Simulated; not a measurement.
**LuRu3B2**

**The experiment.** The Crystallography Open Database holds a cell as deposited of hexagonal LuRu3B2 (space group P6/mmm), temperature not stated (1980, doi:10.1021/ic50213a022): a, c = 5.439, 3.016 Å, 12.88 Å³/atom.

Computed with an electronic-structure code (plane waves, PAW, 420 eV cutoff): PBE, scalar-relativistic, no spin polarisation, Γ-centred 6×6×10 mesh, 0.05 eV Gaussian smearing. The datasets are the program's generated set soft_2.

```yaml
crystal:
  lattice:
    - [5.47182, 0.00000, 0.00000]
    - [-2.73591, 4.73873, 0.00000]
    - [0.00000, 0.00000, 3.01939]
  atoms:
    - { symbol: Lu, position: [0.00000, 0.00000, 0.00000] }
    - { symbol: B, position: [0.33333, 0.66667, 0.00000] }
    - { symbol: B, position: [0.66667, 0.33333, 0.00000] }
    - { symbol: Ru, position: [0.50000, 0.00000, 0.50000] }
    - { symbol: Ru, position: [0.50000, 0.50000, 0.50000] }
    - { symbol: Ru, position: [0.00000, 0.50000, 0.50000] }
```

The chain of runs began from a cell as deposited in COD, expanded in volume.

The cell above was scaled in volume, and shape and atoms were relaxed at each volume within its symmetry. Energies are counted from the cell above.

```csv
V (Å³/atom),ΔE (meV/atom),P (GPa)
12.33,?,?
12.53,15.9,10.1
12.79,3.8,4.8
13.05,0.0,0.0
13.31,3.6,-4.3
13.57,13.9,-8.2
13.96,40.4,-13.3
14.35,78.4,-17.6
```

(1) Fill in the withheld row.

(2) What do the points give for the equilibrium volume, the bulk modulus and its pressure derivative (third-order Birch–Murnaghan)?

Answers:

(1) ΔE (meV/atom): 30.9, P (GPa): 14.5.

(2) V0 = 13.05 Å³/atom, B0 = 228 GPa, B0′ = 4.4.

B0·V0 = 227.7 GPa × 13.05 Å³ = 18.54 eV/atom sets the scale: near the minimum ΔE ≈ ½ B0 V0 x², with x = V/V0 − 1, and a pressure of 2.3 GPa squeezes the volume by about 1 %. At the ends of the curve: x = −5.5 % predicts 27.9 meV/atom and the run gives 30.9; x = +10.0 % predicts 93.0 meV/atom and the run gives 78.4. The lopsidedness is anharmonic: atoms resist being pushed together more than being pulled apart.

**Comparison.** The computed cell (5.472, 3.019 Å, 13.05 Å³/atom) differs from the database's by +1.3 % in volume, about +0.4 % in length. PBE usually overestimates volumes by a few per cent.

No spin–orbit coupling, a notable omission for heavy elements. The cell is a metal with an odd number of electrons, and spin polarisation wasn't tried.

Wall-clock times with 6 atoms in the input, where recorded: PBE fixed-volume relaxation (7 runs), 6.7 to 14 s each; PBE single point, 28 s. They ran on 4 threads of Arm Neoverse V1. Launch command: `dft run input.yaml --threads 4 --pin off --max-ram 8192MiB --backend cpu --events-out ev --progress --plain --runs-dir out`. The times give a sense of scale, and aren't a controlled comparison. The hosts were shared, and the program was a development build.
